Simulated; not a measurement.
# Al₂O₃: energy along a strain

Al₂O₃, C2/c, a = 8.741 Å, b = 5.705 Å, c = 5.091 Å, β = 114.4°. This isn't the usual stable structure of the compound. The program: r2SCAN, PAW, 500 eV, Γ-centred 6×6×6 mesh on 10 atoms, Gaussian smearing 0.05 eV; no spin polarisation. Cell vectors (Å): 4.371 -2.853 0.026; 4.371 2.853 0.026; -2.130 0.000 4.624. The cell is strained by x per cent times the pattern (0 0 0 1 0 0) in the order xx yy zz yz xz xy (engineering shears), with fractional coordinates held. y is the free energy over the start, V0 = 11.560 Å³/atom. Symmetry makes y even in x.

| x (%) | y (meV/atom) |
| --- | --- |
| -2.00 | ? |
| -1.00 | 0.52 |
| 0.00 | 0.00 |
| 0.50 | 0.13 |
| 1.25 | 0.82 |
| 1.50 | 1.18 |
| 1.75 | 1.61 |

**Question.** Fit y = c2 x² + c4 x⁴ to the other rows, get the stiffness along the pattern, and predict the missing energy.

**Answer.** Least squares on the rows shown. y = 0.5208 x² + 0.001643 x⁴. The clamped-ion stiffness p·C·p = 2 × 5.208 eV × 160.2 / 11.560 Å³ = 144 GPa, which is C44 in these axes. At x = -2.00 the fit asked for gives 2.11 meV/atom. The run gave 2.10 meV/atom, so the fit is 0.01 meV/atom too high, a small miss on the scale of the series.

Cost: 7 runs of about 5.4 core-minutes in all, on Intel Xeon Platinum 8488C (Sapphire Rapids) (shared hosts).